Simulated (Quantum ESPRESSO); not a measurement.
A run of Quantum ESPRESSO 7.5:

The input pw.in:

```
&CONTROL
  calculation = 'scf'
  prefix = 'pwscf'
  outdir = './tmp'
  pseudo_dir = './pseudo'
  tprnfor = .true.
  tstress = .true.
  disk_io = 'low'
/
&SYSTEM
  ibrav = 0
  celldm(1) = 8
  nat = 3
  ntyp = 3
  ecutwfc = 45
  ecutrho = 360
  nbnd = 19
  occupations = 'smearing'
  smearing = 'fd'
  degauss = 0.00367493
/
&ELECTRONS
  conv_thr = 6d-10
  electron_maxstep = 120
  mixing_beta = 0.5
/
ATOMIC_SPECIES
Se    78.9710 se_pbesol_v1.uspp.F.UPF
Ti    47.8670 ti_pbesol_v1.4.uspp.F.UPF
S     32.0600 s_pbesol_v1.4.uspp.F.UPF
CELL_PARAMETERS alat
  0.8239838915086   0.0000000000000   0.0000000000000
 -0.4119919457425   0.7135909823443   0.0000000000000
  0.0000000000000   0.0000000000000   1.4602607648795
ATOMIC_POSITIONS crystal
Se     0.6666666667    0.3333333333    0.2432106800
Ti     0.3333333333    0.6666666667    0.9859768000
S      0.0000000000    0.0000000000    0.7708135100
K_POINTS automatic
7 7 4 0 0 0
```

The input nscf.in:

```
&CONTROL
  calculation = 'nscf'
  prefix = 'pwscf'
  outdir = './tmp'
  pseudo_dir = './pseudo'
  disk_io = 'low'
/
&SYSTEM
  ibrav = 0
  celldm(1) = 8
  nat = 3
  ntyp = 3
  ecutwfc = 45
  ecutrho = 360
  nbnd = 32
  occupations = 'smearing'
  smearing = 'fd'
  degauss = 0.00367493
  nosym = .true.
  noinv = .true.
/
&ELECTRONS
  conv_thr = 1d-09
  electron_maxstep = 120
  mixing_beta = 0.5
  diago_full_acc = .true.
  startingwfc = 'random'
/
ATOMIC_SPECIES
Se    78.9710 se_pbesol_v1.uspp.F.UPF
Ti    47.8670 ti_pbesol_v1.4.uspp.F.UPF
S     32.0600 s_pbesol_v1.4.uspp.F.UPF
CELL_PARAMETERS alat
  0.8239838915086   0.0000000000000   0.0000000000000
 -0.4119919457425   0.7135909823443   0.0000000000000
  0.0000000000000   0.0000000000000   1.4602607648795
ATOMIC_POSITIONS crystal
Se     0.6666666667    0.3333333333    0.2432106800
Ti     0.3333333333    0.6666666667    0.9859768000
S      0.0000000000    0.0000000000    0.7708135100
K_POINTS crystal
75
  0.00000000   0.00000000   0.00000000 1.33333333e-02
  0.00000000   0.00000000   0.33333333 1.33333333e-02
  0.00000000   0.00000000   0.66666667 1.33333333e-02
  0.00000000   0.20000000   0.00000000 1.33333333e-02
  0.00000000   0.20000000   0.33333333 1.33333333e-02
  0.00000000   0.20000000   0.66666667 1.33333333e-02
  0.00000000   0.40000000   0.00000000 1.33333333e-02
  0.00000000   0.40000000   0.33333333 1.33333333e-02
  0.00000000   0.40000000   0.66666667 1.33333333e-02
  0.00000000   0.60000000   0.00000000 1.33333333e-02
  0.00000000   0.60000000   0.33333333 1.33333333e-02
  0.00000000   0.60000000   0.66666667 1.33333333e-02
  0.00000000   0.80000000   0.00000000 1.33333333e-02
  0.00000000   0.80000000   0.33333333 1.33333333e-02
  0.00000000   0.80000000   0.66666667 1.33333333e-02
  0.20000000   0.00000000   0.00000000 1.33333333e-02
  0.20000000   0.00000000   0.33333333 1.33333333e-02
  0.20000000   0.00000000   0.66666667 1.33333333e-02
  0.20000000   0.20000000   0.00000000 1.33333333e-02
  0.20000000   0.20000000   0.33333333 1.33333333e-02
  0.20000000   0.20000000   0.66666667 1.33333333e-02
  0.20000000   0.40000000   0.00000000 1.33333333e-02
  0.20000000   0.40000000   0.33333333 1.33333333e-02
  0.20000000   0.40000000   0.66666667 1.33333333e-02
  0.20000000   0.60000000   0.00000000 1.33333333e-02
  0.20000000   0.60000000   0.33333333 1.33333333e-02
  0.20000000   0.60000000   0.66666667 1.33333333e-02
  0.20000000   0.80000000   0.00000000 1.33333333e-02
  0.20000000   0.80000000   0.33333333 1.33333333e-02
  0.20000000   0.80000000   0.66666667 1.33333333e-02
  0.40000000   0.00000000   0.00000000 1.33333333e-02
  0.40000000   0.00000000   0.33333333 1.33333333e-02
  0.40000000   0.00000000   0.66666667 1.33333333e-02
  0.40000000   0.20000000   0.00000000 1.33333333e-02
  0.40000000   0.20000000   0.33333333 1.33333333e-02
  0.40000000   0.20000000   0.66666667 1.33333333e-02
  0.40000000   0.40000000   0.00000000 1.33333333e-02
  0.40000000   0.40000000   0.33333333 1.33333333e-02
  0.40000000   0.40000000   0.66666667 1.33333333e-02
  0.40000000   0.60000000   0.00000000 1.33333333e-02
  0.40000000   0.60000000   0.33333333 1.33333333e-02
  0.40000000   0.60000000   0.66666667 1.33333333e-02
  0.40000000   0.80000000   0.00000000 1.33333333e-02
  0.40000000   0.80000000   0.33333333 1.33333333e-02
  0.40000000   0.80000000   0.66666667 1.33333333e-02
  0.60000000   0.00000000   0.00000000 1.33333333e-02
  0.60000000   0.00000000   0.33333333 1.33333333e-02
  0.60000000   0.00000000   0.66666667 1.33333333e-02
  0.60000000   0.20000000   0.00000000 1.33333333e-02
  0.60000000   0.20000000   0.33333333 1.33333333e-02
  0.60000000   0.20000000   0.66666667 1.33333333e-02
  0.60000000   0.40000000   0.00000000 1.33333333e-02
  0.60000000   0.40000000   0.33333333 1.33333333e-02
  0.60000000   0.40000000   0.66666667 1.33333333e-02
  0.60000000   0.60000000   0.00000000 1.33333333e-02
  0.60000000   0.60000000   0.33333333 1.33333333e-02
  0.60000000   0.60000000   0.66666667 1.33333333e-02
  0.60000000   0.80000000   0.00000000 1.33333333e-02
  0.60000000   0.80000000   0.33333333 1.33333333e-02
  0.60000000   0.80000000   0.66666667 1.33333333e-02
  0.80000000   0.00000000   0.00000000 1.33333333e-02
  0.80000000   0.00000000   0.33333333 1.33333333e-02
  0.80000000   0.00000000   0.66666667 1.33333333e-02
  0.80000000   0.20000000   0.00000000 1.33333333e-02
  0.80000000   0.20000000   0.33333333 1.33333333e-02
  0.80000000   0.20000000   0.66666667 1.33333333e-02
  0.80000000   0.40000000   0.00000000 1.33333333e-02
  0.80000000   0.40000000   0.33333333 1.33333333e-02
  0.80000000   0.40000000   0.66666667 1.33333333e-02
  0.80000000   0.60000000   0.00000000 1.33333333e-02
  0.80000000   0.60000000   0.33333333 1.33333333e-02
  0.80000000   0.60000000   0.66666667 1.33333333e-02
  0.80000000   0.80000000   0.00000000 1.33333333e-02
  0.80000000   0.80000000   0.33333333 1.33333333e-02
  0.80000000   0.80000000   0.66666667 1.33333333e-02
```

File pw2wan.in:

```
&INPUTPP
  prefix = 'pwscf'
  outdir = './tmp'
  seedname = 'w'
  write_mmn = .true.
  write_amn = .true.
/
```

The input bands.in:

```
&CONTROL
  calculation = 'bands'
  prefix = 'pwscf'
  outdir = './tmp'
  pseudo_dir = './pseudo'
  disk_io = 'low'
/
&SYSTEM
  ibrav = 0
  celldm(1) = 8
  nat = 3
  ntyp = 3
  ecutwfc = 45
  ecutrho = 360
  nbnd = 32
  occupations = 'smearing'
  smearing = 'fd'
  degauss = 0.00367493
/
&ELECTRONS
  conv_thr = 1d-08
  electron_maxstep = 120
  mixing_beta = 0.5
  diago_full_acc = .true.
  startingwfc = 'random'
/
ATOMIC_SPECIES
Se    78.9710 se_pbesol_v1.uspp.F.UPF
Ti    47.8670 ti_pbesol_v1.4.uspp.F.UPF
S     32.0600 s_pbesol_v1.4.uspp.F.UPF
CELL_PARAMETERS alat
  0.8239838915086   0.0000000000000   0.0000000000000
 -0.4119919457425   0.7135909823443   0.0000000000000
  0.0000000000000   0.0000000000000   1.4602607648795
ATOMIC_POSITIONS crystal
Se     0.6666666667    0.3333333333    0.2432106800
Ti     0.3333333333    0.6666666667    0.9859768000
S      0.0000000000    0.0000000000    0.7708135100
K_POINTS crystal
63
  0.00000000   0.00000000   0.00000000 1
  0.05555600   0.00000000   0.00000000 1
  0.11111100   0.00000000   0.00000000 1
  0.16666700   0.00000000   0.00000000 1
  0.22222200   0.00000000   0.00000000 1
  0.27777800   0.00000000   0.00000000 1
  0.33333300   0.00000000   0.00000000 1
  0.38888900   0.00000000   0.00000000 1
  0.44444400   0.00000000   0.00000000 1
  0.50000000   0.00000000   0.00000000 1
  0.46666700   0.06666700   0.00000000 1
  0.43333300   0.13333300   0.00000000 1
  0.40000000   0.20000000   0.00000000 1
  0.36666700   0.26666700   0.00000000 1
  0.33333300   0.33333300   0.00000000 1
  0.30000000   0.30000000   0.00000000 1
  0.26666700   0.26666700   0.00000000 1
  0.23333300   0.23333300   0.00000000 1
  0.20000000   0.20000000   0.00000000 1
  0.16666700   0.16666700   0.00000000 1
  0.13333300   0.13333300   0.00000000 1
  0.10000000   0.10000000   0.00000000 1
  0.06666700   0.06666700   0.00000000 1
  0.03333300   0.03333300   0.00000000 1
  0.00000000   0.00000000   0.00000000 1
  0.00000000   0.00000000   0.12500000 1
  0.00000000   0.00000000   0.25000000 1
  0.00000000   0.00000000   0.37500000 1
  0.00000000   0.00000000   0.50000000 1
  0.05555600   0.00000000   0.50000000 1
  0.11111100   0.00000000   0.50000000 1
  0.16666700   0.00000000   0.50000000 1
  0.22222200   0.00000000   0.50000000 1
  0.27777800   0.00000000   0.50000000 1
  0.33333300   0.00000000   0.50000000 1
  0.38888900   0.00000000   0.50000000 1
  0.44444400   0.00000000   0.50000000 1
  0.50000000   0.00000000   0.50000000 1
  0.46666700   0.06666700   0.50000000 1
  0.43333300   0.13333300   0.50000000 1
  0.40000000   0.20000000   0.50000000 1
  0.36666700   0.26666700   0.50000000 1
  0.33333300   0.33333300   0.50000000 1
  0.30000000   0.30000000   0.50000000 1
  0.26666700   0.26666700   0.50000000 1
  0.23333300   0.23333300   0.50000000 1
  0.20000000   0.20000000   0.50000000 1
  0.16666700   0.16666700   0.50000000 1
  0.13333300   0.13333300   0.50000000 1
  0.10000000   0.10000000   0.50000000 1
  0.06666700   0.06666700   0.50000000 1
  0.03333300   0.03333300   0.50000000 1
  0.00000000   0.00000000   0.50000000 1
  0.50000000   0.00000000   0.50000000 1
  0.50000000   0.00000000   0.37500000 1
  0.50000000   0.00000000   0.25000000 1
  0.50000000   0.00000000   0.12500000 1
  0.50000000   0.00000000   0.00000000 1
  0.33333300   0.33333300   0.00000000 1
  0.33333300   0.33333300   0.12500000 1
  0.33333300   0.33333300   0.25000000 1
  0.33333300   0.33333300   0.37500000 1
  0.33333300   0.33333300   0.50000000 1
```

Contents of w.win:

```
num_wann = 17
num_bands = 28
guiding_centres = true
dis_froz_max = 9.02
dis_num_iter = 600
dis_mix_ratio = 0.5
dis_conv_tol = 1.0d-9
num_iter = 0
search_shells = 100
kmesh_tol = 1.0d-4
conv_tol = 1.0d-8
conv_window = 4
num_print_cycles = 200
fermi_energy = 7.0161
bands_plot = true
write_hr = true
mp_grid = 5 5 3
exclude_bands = 1-4
begin projections
Se: s;p
Ti: s;p;d
S: s;p
end projections
begin unit_cell_cart
ang
  3.4882679803   0.0000000000   0.0000000000
 -1.7441339901   3.0209286861   0.0000000000
  0.0000000000   0.0000000000   6.1818937500
end unit_cell_cart
begin atoms_frac
Se   0.6666666667   0.3333333333   0.2432106800
Ti   0.3333333333   0.6666666667   0.9859768000
S    0.0000000000   0.0000000000   0.7708135100
end atoms_frac
begin kpoint_path
G   0.0000000000   0.0000000000   0.0000000000  M   0.5000000000   0.0000000000   0.0000000000
M   0.5000000000   0.0000000000   0.0000000000  K   0.3333333333   0.3333333333   0.0000000000
K   0.3333333333   0.3333333333   0.0000000000  G   0.0000000000   0.0000000000   0.0000000000
G   0.0000000000   0.0000000000   0.0000000000  A   0.0000000000   0.0000000000   0.5000000000
A   0.0000000000   0.0000000000   0.5000000000  L   0.5000000000   0.0000000000   0.5000000000
L   0.5000000000   0.0000000000   0.5000000000  H   0.3333333333   0.3333333333   0.5000000000
H   0.3333333333   0.3333333333   0.5000000000  A   0.0000000000   0.0000000000   0.5000000000
L   0.5000000000   0.0000000000   0.5000000000  M   0.5000000000   0.0000000000   0.0000000000
K   0.3333333333   0.3333333333   0.0000000000  H   0.3333333333   0.3333333333   0.5000000000
end kpoint_path
bands_num_points = 9
begin kpoints
  0.00000000   0.00000000   0.00000000
  0.00000000   0.00000000   0.33333333
  0.00000000   0.00000000   0.66666667
  0.00000000   0.20000000   0.00000000
  0.00000000   0.20000000   0.33333333
  0.00000000   0.20000000   0.66666667
  0.00000000   0.40000000   0.00000000
  0.00000000   0.40000000   0.33333333
  0.00000000   0.40000000   0.66666667
  0.00000000   0.60000000   0.00000000
  0.00000000   0.60000000   0.33333333
  0.00000000   0.60000000   0.66666667
  0.00000000   0.80000000   0.00000000
  0.00000000   0.80000000   0.33333333
  0.00000000   0.80000000   0.66666667
  0.20000000   0.00000000   0.00000000
  0.20000000   0.00000000   0.33333333
  0.20000000   0.00000000   0.66666667
  0.20000000   0.20000000   0.00000000
  0.20000000   0.20000000   0.33333333
  0.20000000   0.20000000   0.66666667
  0.20000000   0.40000000   0.00000000
  0.20000000   0.40000000   0.33333333
  0.20000000   0.40000000   0.66666667
  0.20000000   0.60000000   0.00000000
  0.20000000   0.60000000   0.33333333
  0.20000000   0.60000000   0.66666667
  0.20000000   0.80000000   0.00000000
  0.20000000   0.80000000   0.33333333
  0.20000000   0.80000000   0.66666667
  0.40000000   0.00000000   0.00000000
  0.40000000   0.00000000   0.33333333
  0.40000000   0.00000000   0.66666667
  0.40000000   0.20000000   0.00000000
  0.40000000   0.20000000   0.33333333
  0.40000000   0.20000000   0.66666667
  0.40000000   0.40000000   0.00000000
  0.40000000   0.40000000   0.33333333
  0.40000000   0.40000000   0.66666667
  0.40000000   0.60000000   0.00000000
  0.40000000   0.60000000   0.33333333
  0.40000000   0.60000000   0.66666667
  0.40000000   0.80000000   0.00000000
  0.40000000   0.80000000   0.33333333
  0.40000000   0.80000000   0.66666667
  0.60000000   0.00000000   0.00000000
  0.60000000   0.00000000   0.33333333
  0.60000000   0.00000000   0.66666667
  0.60000000   0.20000000   0.00000000
  0.60000000   0.20000000   0.33333333
  0.60000000   0.20000000   0.66666667
  0.60000000   0.40000000   0.00000000
  0.60000000   0.40000000   0.33333333
  0.60000000   0.40000000   0.66666667
  0.60000000   0.60000000   0.00000000
  0.60000000   0.60000000   0.33333333
  0.60000000   0.60000000   0.66666667
  0.60000000   0.80000000   0.00000000
  0.60000000   0.80000000   0.33333333
  0.60000000   0.80000000   0.66666667
  0.80000000   0.00000000   0.00000000
  0.80000000   0.00000000   0.33333333
  0.80000000   0.00000000   0.66666667
  0.80000000   0.20000000   0.00000000
  0.80000000   0.20000000   0.33333333
  0.80000000   0.20000000   0.66666667
  0.80000000   0.40000000   0.00000000
  0.80000000   0.40000000   0.33333333
  0.80000000   0.40000000   0.66666667
  0.80000000   0.60000000   0.00000000
  0.80000000   0.60000000   0.33333333
  0.80000000   0.60000000   0.66666667
  0.80000000   0.80000000   0.00000000
  0.80000000   0.80000000   0.33333333
  0.80000000   0.80000000   0.66666667
end kpoints
```

Potentials or basis: GBRV 1.5 PBEsol.

The run is started by

```console
$ OMP_NUM_THREADS=1 pw.x -in pw.in > pw.out
$ OMP_NUM_THREADS=1 pw.x -in nscf.in > nscf.out
$ wannier90.x -pp w
$ OMP_NUM_THREADS=1 pw2wannier90.x -in pw2wan.in > pw2wan.out
$ wannier90.x w
$ OMP_NUM_THREADS=1 pw.x -in bands.in > bands.out
```

Hardware: 1 thread of Intel(R) Xeon(R) 6975P-C (Granite Rapids), with other jobs on the host.

Estimate the wall time of this run.

Run time: 4.1 min on 1 thread of Intel(R) Xeon(R) 6975P-C (Granite Rapids), with other jobs on the host, peak memory 0.23 GiB. Counts: scf iterations 11, k pools 1, bands 19, k points 28, g dense 50759.
